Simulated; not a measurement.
Crystal: NiO2.

```
CELL_PARAMETERS angstrom
1.40213 0.80952 6.97429
-1.40213 0.80952 6.97429
0.00000 -1.61904 6.97429
ATOMIC_POSITIONS crystal
Ni 0.00000 0.00000 0.00000
O 0.37879 0.37879 0.37879
O 0.62121 0.62121 0.62121
```

The cell comes from a database or a generator and needn't be the stable form of this composition.

| Item | Value |
| --- | --- |
| Program | unnamed code |
| Task | single point |
| Functional | PBE |
| Potentials or basis | built-in PAW |
| Cutoff | 420 eV (not typed: the program's choice for these potentials) |
| k mesh | 11 × 11 × 11 |
| Occupations | fermi-dirac, width 0.05 eV |
| Spin | collinear spin, ferromagnetic start |
| Starting moments | [1.0, 0.0, 0.0] μB |

On this cell: pressure 0.9 GPa; largest force 0.029 eV/Å; net moment 0.00 μB per cell; band gap on the k mesh 1.32 eV, indirect (least direct gap 1.58 eV).

The same run follows on a disturbed copy (atoms moved at random, drawn with an rms of 0.05 Å):

```
CELL_PARAMETERS angstrom
1.40213 0.80952 6.97429
-1.40213 0.80952 6.97429
0.00000 -1.61904 6.97429
ATOMIC_POSITIONS crystal
Ni 0.99275 0.01560 0.99913
O 0.39311 0.37454 0.36682
O 0.61628 0.61264 0.62992
```

Task: What does the disturbed cell give?

Result: The energy moves by +43.4 meV/atom; pressure 0.8 GPa; largest force 2.645 eV/Å; net moment 0.00 μB per cell; band gap on the k mesh 1.17 eV, indirect (least direct gap 1.38 eV).

Forces on the atoms (eV/Å):
```
Ni   1.218  0.010 -2.348
O   -0.876 -0.358  1.091
O   -0.341  0.348  1.257
```

Stress tensor (GPa, compression positive):
```
 2.63  0.85 -1.42
 0.85  0.96 -2.29
-1.42 -2.29 -1.17
```

Caveats: odd divisions of the mesh miss points on the zone boundary, where band edges often lie, so the gap on the mesh can be too wide; the starting moments weren't kept.

A k mesh can miss the band edges.

Cost: of two timed runs behind this (PBE single point; inputs of 3 atoms), the shorter took 16 s of wall time and the longer 2.1 min, on one thread of Intel Xeon at 2.3 GHz. Launch command: `dft run input.yaml --threads 1 --pin off --max-ram 3584MiB --backend cpu --events-out ev --progress --plain --runs-dir out`. The hosts were shared with other jobs. The program was a development build.
